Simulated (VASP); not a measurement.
BaSn5:

```xyz
6
Lattice="5.3873 0.0000 0.0000 -2.6937 4.6656 0.0000 0.0000 0.0000 7.3131" Properties=species:S:1:pos:R:3 pbc="T T T"
Ba    0.0000    0.0000    3.6565
Sn    2.6937    1.5552    5.8212
Sn    0.0000    0.0000    0.0000
Sn    2.6937    1.5552    1.4919
Sn    0.0000    3.1104    1.4919
Sn    0.0000    3.1104    5.8212
```

The cell is a database's computed one.

* Program: VASP 6.6.1
* Task: relaxation of cell and atoms
* Functional: PBE
* Potentials or basis: VASP PAW PBE potentials, release 64 (Ba_sv, Sn_d)
* Cutoff: 600 eV
* k mesh: 9 × 9 × 5
* Occupations: gaussian, width 0.03 eV
* Spin: no spin polarisation

At the start: pressure 0.7 GPa; volume 30.64 Å³/atom.

Task: Where does the relaxation end?

Result: Over 7 steps the energy falls by 2.5 meV/atom and the volume is 30.91 Å³/atom (+0.9 %); space group P6/mmm (No. 191, to 0.05 Å).

The path:
| step | energy change (eV) | largest force (eV/Å) | pressure (GPa) | volume (Å³) |
| --- | --- | --- | --- | --- |
| 1 | 0.0000 | 0.0523 | 0.71 | 183.81 |
| 2 | -0.0117 | 0.0308 | -0.18 | 187.42 |
| 3 | -0.0117 | 0.0332 | -0.13 | 187.18 |
| 4 | -0.0129 | 0.0499 | -0.06 | 186.72 |
| 5 | -0.0133 | 0.0690 | 0.01 | 186.27 |
| 6 | -0.0143 | 0.0483 | 0.02 | 186.04 |
| 7 | -0.0153 | 0.0031 | 0.02 | 185.48 |

Final structure:
```xyz
6
Lattice="5.4413 0.0000 0.0000 -2.7206 4.7123 0.0000 0.0000 0.0000 7.2338" Properties=species:S:1:pos:R:3 pbc="T T T"
Ba    0.0000    0.0000    3.6169
Sn    2.7206    1.5708    5.7365
Sn    0.0000    0.0000    0.0000
Sn    2.7206    1.5708    1.4973
Sn    0.0000    3.1415    1.4973
Sn    0.0000    3.1415    5.7365
```

Run time: the PBE cell relaxation behind this (6 atoms in its input) took 9.2 min of wall time on 2 MPI ranks of Intel Xeon 6975P-C (Granite Rapids). Command: `mpirun -np 2 vasp_std > vasp.out`. The host was shared with other jobs.
